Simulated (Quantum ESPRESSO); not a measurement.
# TiFe (Pm-3m) in Quantum ESPRESSO: equation of state

Aim: energy against volume of TiFe in PBEsol, for its equilibrium volume and stiffness.

All numbers are computed with Quantum ESPRESSO 7.5; they aren't measurements. Logs are shortened: lines on timing, memory, paths and dates and some standing lists are left out, and cuts for length are marked.

## (1) Starting point

It takes space group Pm-3m (No. 221, cubic). Conventional cell: a = 2.976 Å, b = 2.976 Å, c = 2.976 Å, α = 90.00°, β = 90.00°, γ = 90.00°. Fe (site symmetry m-3m) is surrounded by 8 Ti at 2.58 Å. Ti (site symmetry m-3m) is surrounded by 8 Fe at 2.58 Å.

## (2) Single point, PBEsol, collinear spin, ferromagnetic start, 12.39 Å³/atom

Contents of pw.in:

```
&CONTROL
  calculation = 'scf'
  prefix = 'pwscf'
  outdir = './tmp'
  pseudo_dir = './pseudo'
  tprnfor = .true.
  tstress = .true.
  disk_io = 'nowf'
/
&SYSTEM
  ibrav = 0
  nat = 2
  ntyp = 2
  ecutwfc = 56
  ecutrho = 448
  nbnd = 24
  occupations = 'smearing'
  smearing = 'fd'
  degauss = 0.00367493
  nspin = 2
  starting_magnetization(1) = 0.1875
  starting_magnetization(2) = 0.0833
/
&ELECTRONS
  conv_thr = 4d-10
  electron_maxstep = 120
  mixing_beta = 0.3
/
ATOMIC_SPECIES
Fe    55.8450 fe_pbesol_v1.5.uspp.F.UPF
Ti    47.8670 ti_pbesol_v1.4.uspp.F.UPF
CELL_PARAMETERS angstrom
   2.9152482595    0.0000000000    0.0000000000
   0.0000000000    2.9152482595    0.0000000000
   0.0000000000    0.0000000000    2.9152482595
ATOMIC_POSITIONS crystal
Fe     0.0000000000    0.0000000000    0.0000000000
Ti     0.5000000000    0.5000000000    0.5000000000
K_POINTS automatic
9 9 9 0 0 0
```

Potentials or basis: GBRV 1.5 PBEsol.

Command:

```
$ OMP_NUM_THREADS=1 mpirun -n 2 pw.x -nk 2 -in pw.in > pw.out
```

pw.out:

```text
This program is part of the open-source Quantum ESPRESSO suite
     for quantum simulation of materials; please cite
         "P. Giannozzi et al., J. Phys.:Condens. Matter 21 395502 (2009);
         "P. Giannozzi et al., J. Phys.:Condens. Matter 29 465901 (2017);
         "P. Giannozzi et al., J. Chem. Phys. 152 154105 (2020);
     in publications or presentations arising from this work. More details at

     Message from routine setup:
     using ibrav=0 with symmetry is DISCOURAGED, use correct ibrav instead

     K-points division:     npool     =       2
     Subspace diagonalization in iterative solution of the eigenvalue problem:
     a serial algorithm will be used

     G-vector sticks info
     --------------------
     sticks:   dense  smooth     PW     G-vecs:    dense   smooth      PW
     Sum        1085     545    177                26865     9459    1647

     Using Slab Decomposition

     bravais-lattice index     =            0
     lattice parameter (alat)  =       5.5090  a.u.
     unit-cell volume          =     167.1950 (a.u.)^3
     number of atoms/cell      =            2
     number of atomic types    =            2
     number of electrons       =        28.00
     number of Kohn-Sham states=           24
     kinetic-energy cutoff     =      56.0000  Ry
     charge density cutoff     =     448.0000  Ry
     scf convergence threshold =      4.0E-10
     mixing beta               =       0.3000
     number of iterations used =            8  plain     mixing
     Exchange-correlation= SLA  PW   PSX  PSC
                           (   1   4  10   8   0   0   0)

     celldm(1)=   5.509021  celldm(2)=   0.000000  celldm(3)=   0.000000
     celldm(4)=   0.000000  celldm(5)=   0.000000  celldm(6)=   0.000000

     crystal axes: (cart. coord. in units of alat)
               a(1) = (   1.000000   0.000000   0.000000 )
               a(2) = (   0.000000   1.000000   0.000000 )
               a(3) = (   0.000000   0.000000   1.000000 )

     reciprocal axes: (cart. coord. in units 2 pi/alat)
               b(1) = (  1.000000  0.000000  0.000000 )
               b(2) = (  0.000000  1.000000  0.000000 )
               b(3) = (  0.000000  0.000000  1.000000 )

     PseudoPot. # 1 for Fe read from file:
     fe_pbesol_v1.5.uspp.F.UPF
     Pseudo is Ultrasoft + core correction, Zval = 16.0
     Generated by new atomic code, or converted to UPF format
     Using radial grid of  861 points,  6 beta functions with:
                l(1) =   0
                l(2) =   0
                l(3) =   1
                l(4) =   1
                l(5) =   2
                l(6) =   2
     Q(r) pseudized with  8 coefficients,  rinner =    1.000   1.000   1.000
                                                       1.000   1.000

     PseudoPot. # 2 for Ti read from file:
     ti_pbesol_v1.4.uspp.F.UPF
     Pseudo is Ultrasoft + core correction, Zval = 12.0
     Generated by new atomic code, or converted to UPF format
     Using radial grid of  851 points,  6 beta functions with:
                l(1) =   0
                l(2) =   0
                l(3) =   1
                l(4) =   1
                l(5) =   2
                l(6) =   2
     Q(r) pseudized with  6 coefficients,  rinner =    1.000   1.000   1.000
                                                       1.000   1.000

     atomic species   valence    mass     pseudopotential
     Fe               16.00    55.84500     Fe( 1.00)
     Ti               12.00    47.86700     Ti( 1.00)

     Starting magnetic structure
     atomic species   magnetization
     Fe              0.188
     Ti              0.083

     48 Sym. Ops., with inversion, found

   Cartesian axes

     site n.     atom                  positions (alat units)
         1        Fe     tau(   1) = (   0.0000000   0.0000000   0.0000000  )
         2        Ti     tau(   2) = (   0.5000000   0.5000000   0.5000000  )

     number of k points=    35  Fermi-Dirac smearing, width (Ry)=  0.0037
                       cart. coord. in units 2pi/alat
        k(    1) = (   0.0000000   0.0000000   0.0000000), wk =   0.0013717
        k(    2) = (   0.0000000   0.0000000   0.1111111), wk =   0.0082305
        k(    3) = (   0.0000000   0.0000000   0.2222222), wk =   0.0082305
        k(    4) = (   0.0000000   0.0000000   0.3333333), wk =   0.0082305
        k(    5) = (   0.0000000   0.0000000   0.4444444), wk =   0.0082305
        k(    6) = (   0.0000000   0.1111111   0.1111111), wk =   0.0164609
[... 27 lines left out ...]
        k(   34) = (   0.3333333   0.4444444   0.4444444), wk =   0.0329218
        k(   35) = (   0.4444444   0.4444444   0.4444444), wk =   0.0109739

     Dense  grid:    26865 G-vectors     FFT dimensions: (  40,  40,  40)

     Smooth grid:     9459 G-vectors     FFT dimensions: (  27,  27,  27)

     Check: negative core charge=   -0.000026
     Generating pointlists ...
     new r_m :   0.3572 (alat units)  1.9680 (a.u.) for type    1
     new r_m :   0.3572 (alat units)  1.9680 (a.u.) for type    2

     Initial potential from superposition of free atoms

     starting charge      26.0000, renormalised to      28.0000

     negative rho (up, down):  5.761E-04 4.915E-04
     Starting wfcs are   23 randomized atomic wfcs +    1 random wfcs

     Self-consistent Calculation

     iteration #  1     ecut=    56.00 Ry     beta= 0.30
     Davidson diagonalization with overlap
     ethr =  1.00E-02,  avg # of iterations =  4.3

     negative rho (up, down):  2.345E-04 2.000E-04

     total energy              =    -364.63528870 Ry
     estimated scf accuracy    <      13.67035209 Ry

     total magnetization       =     0.45 Bohr mag/cell
     absolute magnetization    =     0.62 Bohr mag/cell

     iteration #  2     ecut=    56.00 Ry     beta= 0.30
     Davidson diagonalization with overlap
     ethr =  1.00E-02,  avg # of iterations =  2.9

     negative rho (up, down):  3.043E-04 2.445E-04
[... 313 lines left out ...]
     total energy              =    -369.41092651 Ry
     estimated scf accuracy    <       0.00000005 Ry

     total magnetization       =     0.00 Bohr mag/cell
     absolute magnetization    =     0.00 Bohr mag/cell

     iteration # 29     ecut=    56.00 Ry     beta= 0.30
     Davidson diagonalization with overlap
     ethr =  1.36E-10,  avg # of iterations =  1.0

     negative rho (up, down):  2.251E-04 2.251E-04

     Magnetic moment per site  (integrated on atomic sphere of radius R)
     atom   1 (R=0.357)  charge= 14.6917  magn= -0.0000
     atom   2 (R=0.357)  charge=  9.9868  magn=  0.0000

     End of self-consistent calculation

 ------ SPIN UP ------------

          k = 0.0000 0.0000 0.0000 (  1213 PWs)   bands (ev):

   -68.5939 -38.5261 -34.7912 -34.7912 -34.7912 -14.7140 -14.7140 -14.7140
    10.3786  14.0291  14.0291  16.9649  16.9649  16.9649  19.3520  19.3520
    21.4004  21.4004  21.4004  27.9060  27.9060  27.9060  34.7885  34.7885

          k = 0.0000 0.0000 0.1111 (  1197 PWs)   bands (ev):

   -68.5934 -38.5228 -34.7951 -34.7906 -34.7906 -14.7619 -14.7113 -14.7113
    10.6422  14.1561  14.1692  16.9459  16.9459  17.0233  19.1866  19.4128
    21.0173  21.0173  21.3239  26.8405  28.5423  28.5423  34.6334  35.3757

          k = 0.0000 0.0000 0.2222 (  1189 PWs)   bands (ev):

   -68.5922 -38.5143 -34.8050 -34.7889 -34.7889 -14.8817 -14.7042 -14.7042
    11.3925  14.5060  14.5231  16.9092  16.9092  17.1814  18.7192  19.5238
    20.2136  20.2136  21.1202  24.8479  30.1068  30.1068  34.2211  35.8870
[... 181 lines left out ...]
          k = 0.3333 0.4444 0.4444 (  1169 PWs)   bands (ev):

   -68.5833 -38.4137 -34.8329 -34.8327 -34.8200 -15.0119 -15.0117 -14.9274
    15.1621  15.4014  15.6454  15.7454  16.4916  16.5644  18.2196  18.4221
    20.9647  21.5382  24.7161  25.5722  27.3143  28.2277  29.6317  31.1453

          k = 0.4444 0.4444 0.4444 (  1169 PWs)   bands (ev):

   -68.5824 -38.4043 -34.8315 -34.8312 -34.8312 -15.0060 -15.0060 -15.0053
    15.5357  15.7373  15.7373  16.0655  16.0655  16.0885  18.1885  18.1885
    21.5657  21.5657  26.0223  27.0426  27.2584  27.2584  29.4349  29.4349

 ------ SPIN DOWN ----------

          k = 0.0000 0.0000 0.0000 (  1213 PWs)   bands (ev):

   -68.5940 -38.5261 -34.7913 -34.7913 -34.7913 -14.7141 -14.7141 -14.7141
    10.3787  14.0291  14.0291  16.9648  16.9648  16.9648  19.3520  19.3520
    21.4004  21.4004  21.4004  27.9061  27.9061  27.9061  34.7885  34.7885

          k = 0.0000 0.0000 0.1111 (  1197 PWs)   bands (ev):

   -68.5935 -38.5228 -34.7952 -34.7906 -34.7906 -14.7619 -14.7113 -14.7113
    10.6423  14.1561  14.1692  16.9459  16.9459  17.0233  19.1865  19.4128
    21.0173  21.0173  21.3239  26.8406  28.5424  28.5424  34.6334  35.3758

          k = 0.0000 0.0000 0.2222 (  1189 PWs)   bands (ev):

   -68.5923 -38.5143 -34.8050 -34.7890 -34.7890 -14.8817 -14.7042 -14.7042
    11.3926  14.5060  14.5231  16.9092  16.9092  17.1814  18.7191  19.5237
    20.2136  20.2136  21.1202  24.8479  30.1069  30.1069  34.2212  35.8870
[... 181 lines left out ...]
          k = 0.3333 0.4444 0.4444 (  1169 PWs)   bands (ev):

   -68.5833 -38.4137 -34.8330 -34.8328 -34.8201 -15.0120 -15.0117 -14.9274
    15.1622  15.4015  15.6454  15.7454  16.4916  16.5645  18.2196  18.4220
    20.9646  21.5381  24.7161  25.5722  27.3143  28.2277  29.6317  31.1454

          k = 0.4444 0.4444 0.4444 (  1169 PWs)   bands (ev):

   -68.5825 -38.4043 -34.8315 -34.8313 -34.8313 -15.0060 -15.0060 -15.0053
    15.5357  15.7373  15.7373  16.0656  16.0656  16.0885  18.1884  18.1884
    21.5657  21.5657  26.0224  27.0427  27.2585  27.2585  29.4349  29.4349

     the Fermi energy is    17.9679 ev

!    total energy              =    -369.41092652 Ry
     estimated scf accuracy    <          1.1E-10 Ry
     smearing contrib. (-TS)   =      -0.00037320 Ry
     internal energy E=F+TS    =    -369.41055332 Ry

     The total energy is F=E-TS. E is the sum of the following terms:
     one-electron contribution =    -151.93219705 Ry
     hartree contribution      =      91.28211073 Ry
     xc contribution           =     -46.85141678 Ry
     ewald contribution        =    -261.90905022 Ry

     total magnetization       =     0.00 Bohr mag/cell
     absolute magnetization    =     0.00 Bohr mag/cell

     convergence has been achieved in  29 iterations

     negative rho (up, down):  2.251E-04 2.251E-04

     Forces acting on atoms (cartesian axes, Ry/au):

     atom    1 type  1   force =     0.00000000    0.00000000    0.00000000
     atom    2 type  2   force =     0.00000000    0.00000000    0.00000000

     Total force =     0.000000     Total SCF correction =     0.000000

     Computing stress (Cartesian axis) and pressure

     negative rho (up, down):  2.251E-04 2.251E-04
          total   stress  (Ry/bohr**3)                   (kbar)     P=        1.28
   0.00000867   0.00000000   0.00000000            1.28        0.00        0.00
   0.00000000   0.00000867   0.00000000            0.00        1.28        0.00
   0.00000000   0.00000000   0.00000867            0.00        0.00        1.28

=------------------------------------------------------------------------------=
   JOB DONE.
=------------------------------------------------------------------------------=
```

Run time: 42 s. Hardware: 2 MPI ranks of Arm Neoverse V2, shared host; peak memory 0.22 GiB.

What came out:

* Free energy: -5026.0917 eV
* Pressure: 0.1 GPa
* Band gap on the k mesh: none (metal or under the smearing width)
* Net moment: 0.00 μB per cell
* Absolute moment: 0.00 μB per cell
* Valence electrons inside the program's atomic spheres: Fe 14.69; Ti 9.99

Caveat: the starting moments collapsed, and a magnetic state may lie lower.

(Continued in part 2 of 2.)
